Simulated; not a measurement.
# BaGaGeH (database structure): how the settings move a single-point run

How sensitive is a single-point run of BaGaGeH (database structure) to its settings? A reference run comes first, then three runs with altered input.

Program: an electronic-structure code. Level of theory: reference: DFT PBE, plane waves, PAW, scalar-relativistic, no spin polarisation. These are calculated values, not measurements.

1 further run of the same task is left out (it didn't finish).

## (1) Starting point

The structure is trigonal, space group P3m1 (No. 156). The conventional cell has a = 4.340 Å, b = 4.340 Å, c = 5.196 Å, α = 90.00°, β = 90.00°, γ = 120.00°. Ge (site symmetry 3m) is surrounded by 3 Ga at 2.56 Å. Ba (site symmetry 3m) is surrounded by 3 H at 2.59 Å. Ga (site symmetry 3m) has 1 H at 1.71 Å as nearest neighbours. H (site symmetry 3m) is surrounded by 1 Ga at 1.71 Å.

Coordinates:

```cif
data_structure
_symmetry_space_group_name_H-M 'P3m1'
_symmetry_Int_Tables_number 156
_cell_length_a 4.3399
_cell_length_b 4.3399
_cell_length_c 5.1961
_cell_angle_alpha 90.000
_cell_angle_beta 90.000
_cell_angle_gamma 120.000
_cell_volume 84.76
loop_
_atom_site_label
_atom_site_type_symbol
_atom_site_symmetry_multiplicity
_atom_site_Wyckoff_symbol
_atom_site_fract_x
_atom_site_fract_y
_atom_site_fract_z
_atom_site_occupancy
Ge1 Ge 1 c 0.66667 0.33333 0.44370 1
Ba1 Ba 1 a 0.00000 0.00000 0.00000 1
Ga1 Ga 1 b 0.33333 0.66667 0.54320 1
H1 H 1 b 0.33333 0.66667 0.87300 1
```

## (2) The reference run

Input file input.yaml:

```yaml
crystal:
  lattice:
    - [2.169959, 3.758478, 0.0]
    - [-2.169959, 3.758478, 0.0]
    - [0.0, 0.0, 5.196105]
  atoms:
    - { symbol: Ge, position: [0.3333, 0.3334, 0.4437] }
    - { symbol: Ba, position: [0.0, 0.0, 0.0] }
    - { symbol: Ga, position: [0.6667, 0.6666, 0.5432] }
    - { symbol: H, position: [0.6667, 0.6666, 0.873] }
  symmetry: { tolerance: 0.0003 }
kpoints:
  mp_grid: { grid: [5, 5, 4], shift: [0, 0, 0] }
magnetization:
  spin_polarized: false
scf:
  occupations: { method: fermi_dirac }
hamiltonian:
  pseudopotentials: { kind: paw }
  xc: pbe
basis:
  ecutwfc: 420
output:
  forces: true
  stress: true
  eigenvalues: true
  write_density: true
  write_potential: true
  elf: true
  volumetric_format: npy
```

Command:

```sh
$ dft run input.yaml --threads 1 --pin off --max-ram 2560MiB --backend cpu --events-out ev --progress --plain --runs-dir out
```

## (3) Changed: chi_scale 0.3, xc lda

input.yaml: that of step 2 with these lines changed.

```diff
@@ -17,5 +17,6 @@
   occupations: { method: fermi_dirac }
+  initial_density: { chi_scale: 0.3 }
 hamiltonian:
   pseudopotentials: { kind: paw }
-  xc: pbe
+  xc: lda
 basis:
@@ -26,5 +27 @@
   eigenvalues: true
-  write_density: true
-  write_potential: true
-  elf: true
-  volumetric_format: npy
```

## (4) Changing settings: chi_scale 0.3

input.yaml: that of step 2 with these lines changed.

```diff
@@ -17,2 +17,3 @@
   occupations: { method: fermi_dirac }
+  initial_density: { chi_scale: 0.3 }
 hamiltonian:
@@ -26,5 +27 @@
   eigenvalues: true
-  write_density: true
-  write_potential: true
-  elf: true
-  volumetric_format: npy
```

## (5) Changing settings: mp_grid.grid [2, 2, 1], occupations.method gaussian, occupations.width 0.15

input.yaml: that of step 2 with these lines changed.

```diff
@@ -12,3 +12,3 @@
 kpoints:
-  mp_grid: { grid: [5, 5, 4], shift: [0, 0, 0] }
+  mp_grid: { grid: [2, 2, 1], shift: [0, 0, 0] }
 magnetization:
@@ -16,3 +16,3 @@
 scf:
-  occupations: { method: fermi_dirac }
+  occupations: { method: gaussian, width: 0.15 }
 hamiltonian:
@@ -26,5 +26 @@
   eigenvalues: true
-  write_density: true
-  write_potential: true
-  elf: true
-  volumetric_format: npy
```

**Question.** What will these runs give? Wanted: for each run, ending; energy change; pressure; gap; force.

**Answer**, as computed:

```tsv
run	ending	energy change	pressure (GPa)	gap (eV)	force (eV/Å)	cycles	time
reference	converged	0	1.2	0.23	0.15	8	6.2 s
1: chi_scale 0.3, xc lda	converged	not comparable	-3.0	0.21	0.07	11	7 s
2: chi_scale 0.3	converged	0.0 meV/atom	1.2	0.23	0.15	11	7.1 s
3: mp_grid.grid [2, 2, 1], occupations.method gaussian, occupations.width 0.15	converged	+434.0 meV/atom (σ→0)	0.5	0.90	1.43	9	1.1 s
```

Times don't compare one to one where runs were asked for different outputs or read a saved state (see the inputs); cycles may leave out searches for a lower state.

Residual by cycle in the longest SCF loop of each run; runs are numbered as in the table. The quantity is the density residual dr2, in eV.

```tsv
cycle	reference	run 1	run 2	run 3
1	0.00197	44	44.6	0.116
2	9.9e-4	9.56	9.91	0.0352
3	3.4e-4	2.54	2.51	0.00166
4	4.3e-5	0.321	0.315	3.4e-4
5	1.4e-5	0.0598	0.0617	5.1e-5
6	4.6e-6	0.00663	0.00707	9.3e-6
7	5.2e-7	0.0019	0.00201	8.4e-7
8	3.7e-8	1.3e-4	1.5e-4	1.1e-7
9	-	8.9e-6	1.2e-5	3.9e-9
10	-	3.7e-7	6.3e-7	-
11	-	2.5e-8	6.6e-8	-
```

Of the variants the dearest is «chi_scale 0.3» (7.1 s), the cheapest «mp_grid.grid [2, 2, 1], occupations.method gaussian, occupations.width 0.15» (1.1 s), on a shared host. The gap of the reference lacks spin-orbit coupling, though the cell holds Ba.

Cost: 4 of the runs behind this (inputs of 4 atoms) took 1.1 to 7.1 s of wall time each, on one thread of Arm Neoverse V1. The machines were shared, so the times are rough. The program was a development build.
